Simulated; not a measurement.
**TlFeSe2: two electronic states of one cell**

Aim: solve TlFeSe2 (a crystal from a database, its volume scaled a little) from each of its saved states, at one geometry and mesh, and see which is lowest and how they differ.

Computed, not measured: unnamed code, DFT, PBEsol, spin-orbit coupling, plane waves, PAW.

## (1) Geometry

The structure is monoclinic, space group C2/m (No. 12). Conventional cell: a = 11.912 Å, b = 5.462 Å, c = 7.075 Å, α = 90.00°, β = 118.16°, γ = 90.00°. Around Se (site symmetry m) lie 2 Fe at 2.33 Å and 1 Tl at 3.22 Å. Tl (site symmetry m) has 9 Se at 3.22 to 3.92 Å and 1 Tl at 3.68 Å and 2 Fe at 3.76 Å as nearest neighbours. Fe (site symmetry 2) has 4 Se at 2.33 to 2.34 Å as nearest neighbours. Se (site symmetry m) is surrounded by 2 Fe at 2.34 Å and 3 Tl at 3.23 to 3.34 Å.

In its conventional cell, by symmetry (the run takes the cell typed in the input):

```cif
data_structure
_symmetry_space_group_name_H-M 'C2/m'
_symmetry_Int_Tables_number 12
_cell_length_a 11.9125
_cell_length_b 5.4623
_cell_length_c 7.0746
_cell_angle_alpha 90.000
_cell_angle_beta 118.165
_cell_angle_gamma 90.000
_cell_volume 405.83
loop_
_atom_site_label
_atom_site_type_symbol
_atom_site_symmetry_multiplicity
_atom_site_Wyckoff_symbol
_atom_site_fract_x
_atom_site_fract_y
_atom_site_fract_z
_atom_site_occupancy
Se1 Se 4 i 0.03570 0.50000 0.28990 1
Tl1 Tl 4 i 0.17520 0.00000 0.63140 1
Fe1 Fe 4 g 0.00000 0.24930 0.00000 1
Se2 Se 4 i 0.17830 0.00000 0.09070 1
```

The states: A, Fe5 along (0.77, 0.00, -0.64), Fe6 along (-0.77, 0.00, 0.64) (spin-orbit spin); B, Fe5 along (0.00, 1.00, 0.00), Fe6 along (0.00, 1.00, 0.00) (spin-orbit spin). Each run reads its own saved solution as saved_state.

## (2) State A: the run

Input file input.yaml:

```yaml
crystal:
  lattice:
    - [0.0, 5.462257, 0.0]
    - [5.956248, -2.731129, 0.0]
    - [3.33928, 0.0, -6.236883]
  atoms:
    - { symbol: Se, position: [0.5357, 0.0714, 0.7101] }
    - { symbol: Se, position: [0.4643, 0.9286, 0.2899] }
    - { symbol: Tl, position: [0.1752, 0.3504, 0.3686] }
    - { symbol: Tl, position: [0.8248, 0.6496, 0.6314] }
    - { symbol: Fe, position: [0.2493, 0.0, 0.0], spin: 4, spin_axis: [0.47201, 0.0, -0.88159] }
    - { symbol: Fe, position: [0.7507, 0.0, 0.0], spin: -4, spin_axis: [0.47201, 0.0, -0.88159] }
    - { symbol: Se, position: [0.1783, 0.3566, 0.9093] }
    - { symbol: Se, position: [0.8217, 0.6434, 0.0907] }
kpoints:
  mp_grid: { grid: [4, 4, 3], shift: [0.0, 0.0, 0.0] }
  band_path:
    path:
      - [0.36473879, -0.68236939, 0.0]
      - [0.0, -0.5, 0.0]
      - [0.0, 0.0, 0.0]
      - [0.0, -0.5, -0.5]
      - [0.4722439, -0.73612195, -0.5]
    npoints: 13
magnetization:
  noncollinear: true
  spin_orbit: true
scf:
  occupations: { method: fermi_dirac, width: 0.0429 }
  lower_state_search: "off"
  max_iter: 200
hamiltonian:
  pseudopotentials: { kind: paw_fr }
  xc: pbesol
basis:
  ecutwfc: 420
  fft_grid_basis: typed
output:
  forces: true
  stress: true
  eigenvalues: true
  bader: true
  populations: true
  elf: true
  write_potential: true
  volumetric_format: npy
  dos:
    e_range: [-12, 8]
    de: 0.05
    projected: { site_lists: { Fe: [Fe], Se: [Se], Tl: [Tl] } }
    method: { smearing: { sigma: 0.1, scheme: gaussian } }
checkpoint:
  read: saved_state
```

## (4) Run from state B

input.yaml, as its differences from that of step 2:

```diff
@@ -10,4 +10,4 @@
     - { symbol: Tl, position: [0.8248, 0.6496, 0.6314] }
-    - { symbol: Fe, position: [0.2493, 0.0, 0.0], spin: 4, spin_axis: [0.47201, 0.0, -0.88159] }
-    - { symbol: Fe, position: [0.7507, 0.0, 0.0], spin: -4, spin_axis: [0.47201, 0.0, -0.88159] }
+    - { symbol: Fe, position: [0.2493, 0.0, 0.0], spin: 4, spin_axis: [0.0, 1.0, 0.0] }
+    - { symbol: Fe, position: [0.7507, 0.0, 0.0], spin: 4, spin_axis: [0.0, 1.0, 0.0] }
     - { symbol: Se, position: [0.1783, 0.3566, 0.9093] }
@@ -16,10 +16,2 @@
   mp_grid: { grid: [4, 4, 3], shift: [0.0, 0.0, 0.0] }
-  band_path:
-    path:
-      - [0.36473879, -0.68236939, 0.0]
-      - [0.0, -0.5, 0.0]
-      - [0.0, 0.0, 0.0]
-      - [0.0, -0.5, -0.5]
-      - [0.4722439, -0.73612195, -0.5]
-    npoints: 13
 magnetization:
```

(Steps that only read results are left out.)

Before running it: what results should come out? Wanted: for each run, free energy; largest site moment; size of the net moment; gap; pressure; largest force.

**Answer**, as computed:

```csv
state,free energy (meV/atom),largest site moment (μB),size of the net moment (μB/cell),gap (eV),pressure (GPa),largest force (eV/Å),SCF cycles
A,0.0,2.57,0.00,narrow gap,-2.5,0.38,10
B,93.3,2.12,5.12,metal,-3.3,0.60,11
```

What this shows: State A wins by 93.3 meV per atom over B. They differ in kind: A is a narrow gap, B is a metal. At the same volume their pressures differ by 0.8 GPa. Every run converged, so convergence alone does not show that a state is the lowest.

Limits of this run: the k mesh is coarse for a cell without a gap; the gap is not wide against the smearing; the SCF threshold is loose for a stress.

Of two timed runs behind this (inputs of 8 atoms), the shorter took 3.6 min of wall time and the longer 8.4 min, on 4 threads (processor not recorded). The program was a development build.
